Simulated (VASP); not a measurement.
# CdI2 under changes of volume

One of the cells (36.377 Å³/atom); the others are scaled copies at fixed shape and fractional positions:

```
I Cd
1.0
     4.27211    0.00000    0.00000
    -2.13605    3.69975    0.00000
     0.00000    0.00000    6.90443
I Cd
2 1
Direct
  0.66667 0.33333 0.75080
  0.33333 0.66667 0.24920
  0.00000 0.00000 0.00000
```

* Program: VASP 6.6.1
* Functional: PBEsol
* Potentials or basis: VASP PAW PBE potentials, release 64 (I, Cd)
* Cutoff: 520 eV
* k mesh: 7 × 7 × 4
* Occupations: fermi-dirac, width 0.05 eV
* Spin: no spin polarisation

| volume (Å³/atom) | energy over the lowest point (meV/atom) | pressure (GPa) | gap on the mesh (eV) | largest force (eV/Å) |
| --- | --- | --- | --- | --- |
| 33.523 | 11.44 | 2.2 | 2.37 | 0.308 |
| 34.237 | 3.81 | 1.3 | 2.36 | 0.170 |
| 34.950 | 0.00 | 0.5 | 2.35 | 0.045 |
| 36.377 | ? | ? | ? | ? |
| 37.090 | 7.35 | -1.5 | 2.24 | 0.272 |
| 37.803 | 14.92 | -1.9 | 2.18 | 0.361 |

Problem. What does the run at 36.377 Å³/atom give?

Solution. Energy over the lowest point 2.13 meV/atom; pressure -0.9 GPa; gap on the mesh 2.30 eV; largest force 0.176 eV/Å.

Worked out: A Birch-Murnaghan fit of order 3 (a polynomial in V^(-2/3)) to the other rows has its minimum at 35.40 Å³/atom with B0 = V·E''(V) = 35 GPa and B' = 5.0 at fixed shape and positions, which overstates the stiffness. It gives 2.13 meV/atom at 36.377 Å³/atom, against the run's 2.13, and -dE/dV = -0.9 GPa, against -0.9. A parabola through the other rows of the gap, of slope -2.15 eV per unit of ln V there, gives 2.28 eV, against the run's 2.30.

Energies are extrapolated to zero smearing.

Caveats: the PAW data sets were made with another functional, which shifts forces and pressure a little; spin-orbit coupling is left out, which moves the levels of the heavy elements; an odd mesh through Γ misses points on the zone boundary, where band edges often lie; this functional lacks dispersion, which binds the layers, so the pressure and a relaxed spacing across them are unreliable.

Time and hardware: 6 timed runs behind this (PBEsol equation of state; inputs of 3 atoms) needed 32 to 36 s of wall time each (median 34 s), on one MPI rank of Intel Xeon Platinum 8559C (Emerald Rapids). Launch command: `mpirun -np 1 vasp_std > vasp.out`. The hosts were shared, so the times are rough.
